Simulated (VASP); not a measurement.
# Nd (Fm-3m) in VASP: a series of runs

The runs below take Nd through single point, relaxation of the atoms, with RPBE, PBE, PBEsol+D4.

Program: VASP 6.6.1. These are calculated values, not measurements. Logs are shortened: lines on timing, memory, paths and dates and some standing lists are left out, and cuts for length are marked.

## 1. The structure

The structure is cubic, space group Fm-3m (No. 225). Conventional cell: a = 5.210 Å, b = 5.210 Å, c = 5.210 Å, α = 90.00°, β = 90.00°, γ = 90.00°. Nd (site symmetry m-3m) has 12 Nd at 3.68 Å as nearest neighbours.

This isn't the form of Nd at room conditions, which is double hcp.

## 2. Single point, RPBE, collinear spin, ferromagnetic start

Contents of run.py:

```python
from ase.calculators.vasp import Vasp
from ase.dft.bandgap import bandgap
from ase.io import read

atoms = read('Nd.xyz')
atoms.set_initial_magnetic_moments([3.0])
calc = Vasp(
    directory='calc',
    xc='rpbe',
    pp='PBE',
    setups={'base': 'minimal', 'Nd': '_3'},
    prec='Accurate',
    encut=600,
    ediff=1e-07,
    ismear=0,
    sigma=0.1,
    lreal=False,
    lasph=True,
    nelm=150,
    algo='Fast',
    isif=2,
    lwave=False,
    lcharg=False,
    ispin=2,
    lorbit=11,
    lmaxmix=6,
    kpts=[9, 9, 9],
    gamma=True,
    nbands=16,
)
atoms.calc = calc

print('energy (eV):', atoms.get_potential_energy())
print('free energy (eV):', atoms.get_potential_energy(force_consistent=True))
print('forces (eV/A):')
print(atoms.get_forces())
print('stress (eV/A^3, Voigt):', atoms.get_stress())
print('Fermi level (eV):', calc.get_fermi_level())
print('moment (muB):', atoms.get_magnetic_moment())
print('site moments (muB):', atoms.get_magnetic_moments())
gap, top, bottom = bandgap(calc)
print('band gap (eV):', gap, 'from (spin, k, band)', top, 'to', bottom)
```

Contents of Nd.xyz:

```xyz
1
Lattice="0.0000000000 2.6049204508 2.6049204508 2.6049204508 0.0000000000 2.6049204508 2.6049204508 2.6049204508 0.0000000000" Properties=species:S:1:pos:R:3 pbc="T T T"
Nd     0.0000000000      0.0000000000      0.0000000000
```

Potentials or basis: VASP PAW PBE potentials, release 64 (Nd_3), 4f in core.

Command:

```console
python run.py
```

Log:

```text
energy (eV): -4.33504172
free energy (eV): -4.33914728
forces (eV/A):
[[0. 0. 0.]]
stress (eV/A^3, Voigt): [-0.01021855 -0.01021855 -0.01021855 -0.          0.         -0.        ]
Fermi level (eV): 3.51017748
moment (muB): 6e-07
site moments (muB): [0.]
band gap (eV): 0.0 from (spin, k, band) (None, None, None) to (None, None, None)
```

OUTCAR:

```text
ENCUT = 600.000000
   EDIFF = 1.00e-07
   GGA = RP
   PREC = Accurate
   ISIF = 2
   ISMEAR = 0
   ISPIN = 2
   LORBIT = 11
   NELM = 150
   LASPH = .TRUE.
   LREAL = .FALSE.

 ion  position               nearest neighbor table
   1  0.000  0.000  0.000-

  LATTYP: Found a face centered cubic cell.
 ALAT       =     5.2098409016

  Lattice vectors:

 A1 = (   0.0000000000,   2.6049204508,   2.6049204508)
 A2 = (   2.6049204508,   0.0000000000,   2.6049204508)
 A3 = (   2.6049204508,   2.6049204508,   0.0000000000)

Analysis of symmetry for initial positions (statically):
=====================================================================
 Subroutine PRICEL returns:
 Original cell was already a primitive cell.

 Routine SETGRP: Setting up the symmetry group for a
 face centered cubic supercell.

 Subroutine GETGRP returns: Found 48 space group operations
 (whereof 48 operations were pure point group operations)
 out of a pool of 48 trial point group operations.

The static configuration has the point symmetry O_h .

Analysis of symmetry for dynamics (positions and initial velocities):
=====================================================================
 Subroutine PRICEL returns:
 Original cell was already a primitive cell.

 Routine SETGRP: Setting up the symmetry group for a
 face centered cubic supercell.

 Subroutine GETGRP returns: Found 48 space group operations
 (whereof 48 operations were pure point group operations)
 out of a pool of 48 trial point group operations.

The dynamic configuration has the point symmetry O_h .

Analysis of structural, dynamic, and magnetic symmetry:
[... 182 lines left out ...]
  band No.  band energies     occupation
      1     -34.5128      1.00000
      2     -15.1426      1.00000
      3     -15.1426      1.00000
      4     -15.1426      1.00000
      5      -0.4632      1.00000
      6       4.9605      0.00000
[... 641 lines left out ...]
      2     -15.8607      1.00000
      3     -15.7345      1.00000
      4     -15.4893      1.00000
      5       2.6393      1.00000
      6       3.5422      0.32522
[... 8 lines left out ...]
     15      19.3446      0.00000
     16      21.7959      0.00000
 Fermi energy:         3.5101774804

 spin component 2

 k-point     1 :       0.0000    0.0000    0.0000
  band No.  band energies     occupation
      1     -34.5128      1.00000
      2     -15.1426      1.00000
      3     -15.1426      1.00000
      4     -15.1426      1.00000
      5      -0.4632      1.00000
      6       4.9605      0.00000
[... 642 lines left out ...]
      3     -15.7345      1.00000
      4     -15.4893      1.00000
      5       2.6392      1.00000
      6       3.5423      0.32488
[... 8 lines left out ...]
     15      19.3446      0.00000
     16      21.7966      0.00000

------------------------ aborting loop because EDIFF is reached ----------------------------------------

 total charge

# of ion       s       p       d       tot
------------------------------------------
    1        2.158   5.778   0.951   8.887

 magnetization (x)

# of ion       s       p       d       tot
------------------------------------------
    1        0.000  -0.000   0.000   0.000

  FORCE on cell =-STRESS in cart. coord.  units (eV):
  Direction    XX          YY          ZZ          XY          YZ          ZX
  --------------------------------------------------------------------------------------
  -------------------------------------------------------------------------------------
  Total        0.3612454      0.3612454      0.3612454     -0.0000000      0.0000000     -0.0000000
  in kB       16.3719172     16.3719172     16.3719172     -0.0000000      0.0000000     -0.0000000
  external PRESSURE =      16.3719172 kB  Pullay stress =       0.0000000 kB

 VOLUME and BASIS-vectors are now :
 -----------------------------------------------------------------------------
  energy-cutoff  :      600.00
  volume of cell :       35.35
      direct lattice vectors                 reciprocal lattice vectors
     0.000000000  2.604920451  2.604920451    -0.191944441  0.191944441  0.191944441
     2.604920451  0.000000000  2.604920451     0.191944441 -0.191944441  0.191944441
     2.604920451  2.604920451  0.000000000     0.191944441  0.191944441 -0.191944441

 POSITION                                       TOTAL-FORCE (eV/Angst)
 -----------------------------------------------------------------------------------
      0.00000      0.00000      0.00000         0.000000      0.000000      0.000000
 -----------------------------------------------------------------------------------
    total drift:                               -0.000000     -0.000000      0.000000

  FREE ENERGIE OF THE ION-ELECTRON SYSTEM (eV)
  ---------------------------------------------------
  free  energy   TOTEN  =        -4.3391472841 eV

  energy  without entropy=       -4.3309361612  energy(sigma->0) =       -4.33504172

 total charge

# of ion       s       p       d       tot
------------------------------------------
    1        2.158   5.778   0.951   8.887

 magnetization (x)

# of ion       s       p       d       tot
------------------------------------------
    1        0.000  -0.000   0.000   0.000
```

INCAR:

```text
ENCUT = 600.000000
SIGMA = 0.100000
EDIFF = 1.00e-07
ALGO = Fast
GGA = RP
PREC = Accurate
ISIF = 2
ISMEAR = 0
ISPIN = 2
LMAXMIX = 6
LORBIT = 11
NBANDS = 16
NELM = 150
LASPH = .TRUE.
LCHARG = .FALSE.
LWAVE = .FALSE.
LREAL = .FALSE.
MAGMOM = 1*3.0000
```

Run time: 49 s. Hardware: 1 thread of Intel Xeon Platinum 8559C (Emerald Rapids), shared host; peak memory 0.2 GiB.

Results:

```
Free energy                                           : -4.3391 eV
Pressure                                              : 1.6 GPa
Band gap on the k mesh                                : none (metal or under the smearing width)
Net moment                                            : 0.00 μB per cell
Valence electrons inside the program's atomic spheres : Nd 8.89
```

Levels at points of the mesh, in eV from the Fermi level:
Spin up:
```
           k point  band 3  band 4  band 5  band 6  band 7  band 8
(0.00, 0.00, 0.00)  -18.65  -18.65   -3.97    1.45    1.45    1.45
```
Spin down:
```tsv
k point	band 3	band 4	band 5	band 6	band 7	band 8
(0.00, 0.00, 0.00)	-18.65	-18.65	-3.97	1.45	1.45	1.45
```

Caveat: the magnetic or orbital state may not be the lowest; the PAW data sets were made with another functional, which shifts forces and pressure a little; spin-orbit coupling is left out, which moves the levels of the heavy elements; the 4f electrons are frozen in the core as for a trivalent ion, so they carry no moment and show no levels. The state reached can hang on the start; a lower one may exist.

## 3. Single point, PBE, collinear spin, ferromagnetic start

Contents of INCAR:

```
SYSTEM = Nd
PREC     = Accurate       ! precision mode
ENCUT    = 520            ! plane-wave cutoff, eV
EDIFF    = 1E-6           ! SCF threshold, eV
ISMEAR   = -1             ! smearing method
SIGMA    = 0.05           ! smearing width, eV
LREAL    = .FALSE.        ! projectors in reciprocal space
LASPH    = .TRUE.         ! aspherical terms in the spheres
NELM     = 120            ! most SCF steps
ALGO     = Normal         ! electronic algorithm
ISIF     = 2              ! what is computed and relaxed
LWAVE    = .FALSE.        ! write WAVECAR
LCHARG   = .FALSE.        ! write CHGCAR
ISPIN    = 2              ! spin polarisation
MAGMOM   = 4.5            ! initial moments
LORBIT   = 11             ! projections on sites
LMAXMIX  = 6              ! l up to which the mixer works
GGA      = PE             ! functional
```

Contents of KPOINTS:

```
Automatic mesh
0
G
  9 9 9
  0 0 0
```

Contents of POSCAR:

```
Nd
1.0
    0.0000000000      2.6049204508      2.6049204508
    2.6049204508      0.0000000000      2.6049204508
    2.6049204508      2.6049204508      0.0000000000
Nd
1
Direct
    0.0000000000      0.0000000000      0.0000000000
```

Potentials or basis: VASP PAW PBE potentials, release 64 (Nd).

Command:

```console
cat potpaw_PBE.64/Nd/POTCAR > POTCAR
mpirun -np 1 vasp_std > vasp.out
```

OUTCAR:

```text
SYSTEM = Nd
   PREC = Accurate
   ENCUT = 520
   EDIFF = 1E-6
   ISMEAR = -1
   LREAL = .FALSE.
   LASPH = .TRUE.
   NELM = 120
   ISIF = 2
   ISPIN = 2
   LORBIT = 11
   GGA = PE

 ion  position               nearest neighbor table
   1  0.000  0.000  0.000-

  LATTYP: Found a face centered cubic cell.
 ALAT       =     5.2098409016

  Lattice vectors:

 A1 = (   0.0000000000,   2.6049204508,   2.6049204508)
 A2 = (   2.6049204508,   0.0000000000,   2.6049204508)
 A3 = (   2.6049204508,   2.6049204508,   0.0000000000)

Analysis of symmetry for initial positions (statically):
=====================================================================
 Subroutine PRICEL returns:
 Original cell was already a primitive cell.

 Routine SETGRP: Setting up the symmetry group for a
 face centered cubic supercell.

 Subroutine GETGRP returns: Found 48 space group operations
 (whereof 48 operations were pure point group operations)
 out of a pool of 48 trial point group operations.

The static configuration has the point symmetry O_h .

Analysis of symmetry for dynamics (positions and initial velocities):
=====================================================================
 Subroutine PRICEL returns:
 Original cell was already a primitive cell.

 Routine SETGRP: Setting up the symmetry group for a
 face centered cubic supercell.

 Subroutine GETGRP returns: Found 48 space group operations
 (whereof 48 operations were pure point group operations)
 out of a pool of 48 trial point group operations.

The dynamic configuration has the point symmetry O_h .

Analysis of structural, dynamic, and magnetic symmetry:
=====================================================================
 Subroutine PRICEL returns:
 Original cell was already a primitive cell.

 Routine SETGRP: Setting up the symmetry group for a
 face centered cubic supercell.

 Subroutine GETGRP returns: Found 48 space group operations
 (whereof 48 operations were pure point group operations)
 out of a pool of 48 trial point group operations.

The overall configuration has the point symmetry O_h .

 Subroutine INISYM returns: Found 48 space group operations
 (whereof 48 operations are pure point group operations),
 and found     1 'primitive' translations

----------------------------------------------------------------------------------------

                                     Primitive cell

  volume of cell :      35.3520

  direct lattice vectors                    reciprocal lattice vectors
     0.000000000  2.604920451  2.604920451    -0.191944441  0.191944441  0.191944441
     2.604920451  0.000000000  2.604920451     0.191944441 -0.191944441  0.191944441
     2.604920451  2.604920451  0.000000000     0.191944441  0.191944441 -0.191944441

  length of vectors
     3.683913830  3.683913830  3.683913830     0.332457524  0.332457524  0.332457524

  position of ions in fractional coordinates (direct lattice)
     0.000000000  0.000000000  0.000000000

  ion indices of the primitive-cell ions
   primitive index   ion index
                 1           1

----------------------------------------------------------------------------------------

 KPOINTS: Automatic mesh

Automatic generation of k-mesh.
 Grid dimensions read from file:
 generate k-points for:    9    9    9

 Generating k-lattice:

  Cartesian coordinates                     Fractional coordinates (reciprocal lattice)
    -0.021327160  0.021327160  0.021327160     0.111111111  0.000000000  0.000000000
     0.021327160 -0.021327160  0.021327160     0.000000000  0.111111111  0.000000000
     0.021327160  0.021327160 -0.021327160     0.000000000  0.000000000  0.111111111

  Length of vectors
     0.036939725  0.036939725  0.036939725
[... 70 lines left out ...]
   EFERMI_NEDOS =   21; number of points for ismear=-14 and -15
   IALGO  =     38    algorithm
   IMIX   =      4    mixing-type and parameters
     AMIX     =   0.40;   BMIX     =  1.00
     AMIX_MAG =   1.60;   BMIX_MAG =  1.00
  volume/ion in A,a.u.               =      35.35       238.57
  Fermi-wavevector in a.u.,A,eV,Ry     =   1.202208  2.271844 19.664565  1.445305
  Thomas-Fermi vector in A             =   2.337996
   LORBIT       =     11    0 simple, 1 ext, 2 COOP (PROOUT), +10 PAW based schemes
   GGA     = PE    functional components
   LHFCALC =     F    Hartree Fock is set to
   AEXX    =    0.0000 exact exchange contribution
   IVDW    =     0    specifies the selected vdW correction
   LEPSILON=     F    determine dielectric tensor
   LRPA    =     F    only Hartree local field effects (RPA)
 spin polarized calculation
  energy-cutoff  :      520.00
  volume of cell :       35.35
 maximum number of plane-waves:       963
   NGX = 13   NGY = 13   NGZ = 13

 number of electron      13.9999998 magnetization       4.1820027

 Free energy of the ion-electron system (eV)
  ---------------------------------------------------
  ext. energy  EPLUGINS =         0.00000000
  ---------------------------------------------------
  free energy    TOTEN  =        -6.50523195 eV

  energy without entropy =       -6.47701060  energy(sigma->0) =       -6.49112128

 E-fermi :   4.4347     XC(G=0):  -9.7351

 val. band max:        4.4316439671   @ k =   0.2222   0.0000   0.0000
 cond. band min:       4.4348172192   @ k =  -0.1111   0.1111   0.0000
 fundamental gap:      0.0031732522
 Fermi energy:         4.4347247161

 spin component 1

 k-point     1 :       0.0000    0.0000    0.0000
  band No.  band energies     occupation
      1     -32.9177      1.00000
      2     -13.6127      1.00000
      3     -13.6127      1.00000
      4     -13.6127      1.00000
      5       0.3851      1.00000
      6       4.1812      0.99377
      7       4.1812      0.99377
      8       4.1813      0.99374
      9       4.6275      0.02074
     10       4.6275      0.02074
     11       4.6279      0.02058
     12       4.6543      0.01222
     13       5.9973      0.00000
[... 356 lines left out ...]
      2     -14.5940      1.00000
      3     -13.9848      1.00000
      4     -13.9848      1.00000
      5       2.5290      1.00000
      6       3.1246      1.00000
      7       3.9233      0.99996
      8       3.9441      0.99995
      9       3.9441      0.99995
     10       4.6897      0.00606
     11       4.8306      0.00036
     12       4.8306      0.00036
     13       5.2062      0.00000

 [... further k-points ...]

 spin component 2

 k-point     1 :       0.0000    0.0000    0.0000
  band No.  band energies     occupation
      1     -31.2642      1.00000
      2     -12.2775      1.00000
      3     -12.2775      1.00000
      4     -12.2775      1.00000
      5       1.3350      1.00000
      6       6.1200      0.00000
      7       6.3435      0.00000
      8       6.3435      0.00000
      9       6.3435      0.00000
     10       7.0378      0.00000
     11       7.0378      0.00000
     12       7.0429      0.00000
     13       7.4663      0.00000
[... 356 lines left out ...]
      2     -13.3077      1.00000
      3     -12.6698      1.00000
      4     -12.6698      1.00000
      5       3.1857      1.00000
      6       4.2015      0.99066
      7       6.3917      0.00000
      8       6.5911      0.00000
      9       6.5911      0.00000
     10       6.7303      0.00000
     11       7.0862      0.00000
     12       7.0862      0.00000
     13       7.1056      0.00000

 [... further k-points ...]

------------------------ aborting loop because EDIFF is reached ----------------------------------------

  FORCE on cell =-STRESS in cart. coord.  units (eV):
  Direction    XX          YY          ZZ          XY          YZ          ZX
  --------------------------------------------------------------------------------------
  -------------------------------------------------------------------------------------
  Total       -0.0601680     -0.0601680     -0.0601680      0.0000000      0.0000000      0.0000000
  in kB       -2.7268593     -2.7268593     -2.7268593      0.0000000      0.0000000      0.0000000
  external PRESSURE =      -2.7268593 kB  Pullay stress =       0.0000000 kB

 VOLUME and BASIS-vectors are now :
 -----------------------------------------------------------------------------
  energy-cutoff  :      520.00
  volume of cell :       35.35
      direct lattice vectors                 reciprocal lattice vectors
     0.000000000  2.604920451  2.604920451    -0.191944441  0.191944441  0.191944441
     2.604920451  0.000000000  2.604920451     0.191944441 -0.191944441  0.191944441
     2.604920451  2.604920451  0.000000000     0.191944441  0.191944441 -0.191944441

 POSITION                                       TOTAL-FORCE (eV/Angst)
 -----------------------------------------------------------------------------------
      0.00000      0.00000      0.00000        -0.000000      0.000000      0.000000
 -----------------------------------------------------------------------------------
    total drift:                                0.000000     -0.000000     -0.000000

  FREE ENERGIE OF THE ION-ELECTRON SYSTEM (eV)
  ---------------------------------------------------
  free  energy   TOTEN  =        -6.5052319539 eV

  energy  without entropy=       -6.4770105975  energy(sigma->0) =       -6.49112128

 total charge

# of ion       s       p       d       f       tot
--------------------------------------------------
    1        2.025   5.368   0.540   3.271  11.204

 magnetization (x)

# of ion       s       p       d       f       tot
--------------------------------------------------
    1       -0.005  -0.092   0.233   3.248   3.384
```

It took 46 s on 1 thread of Intel Xeon Platinum 8488C (Sapphire Rapids), shared host; peak memory 0.19 GiB.

Results:

| Property | Result |
| --- | --- |
| Free energy | -6.5052 eV |
| Pressure | -0.3 GPa |
| Band gap on the k mesh | none (metal or under the smearing width) |
| Net moment | 4.18 μB per cell |
| Site moments | Nd +3.38 μB |
| Valence electrons inside the program's atomic spheres | Nd 11.20 |

Levels at points of the mesh, in eV from the Fermi level:
Spin up:
| k point | band 6 | band 7 | band 8 | band 9 | band 10 | band 11 | band 12 | band 13 |
| --- | --- | --- | --- | --- | --- | --- | --- | --- |
| (0.00, 0.00, 0.00) | -0.25 | -0.25 | -0.25 | 0.19 | 0.19 | 0.19 | 0.22 | 1.56 |
Spin down:
```
           k point  band 3  band 4  band 5  band 6  band 7  band 8
(0.00, 0.00, 0.00)  -16.71  -16.71   -3.10    1.69    1.91    1.91
```

Caveat: the magnetic or orbital state may not be the lowest; spin-orbit coupling is left out, which moves the levels of the heavy elements. The state reached can hang on the start; a lower one may exist.

(Part 1 of 3 ends here.)
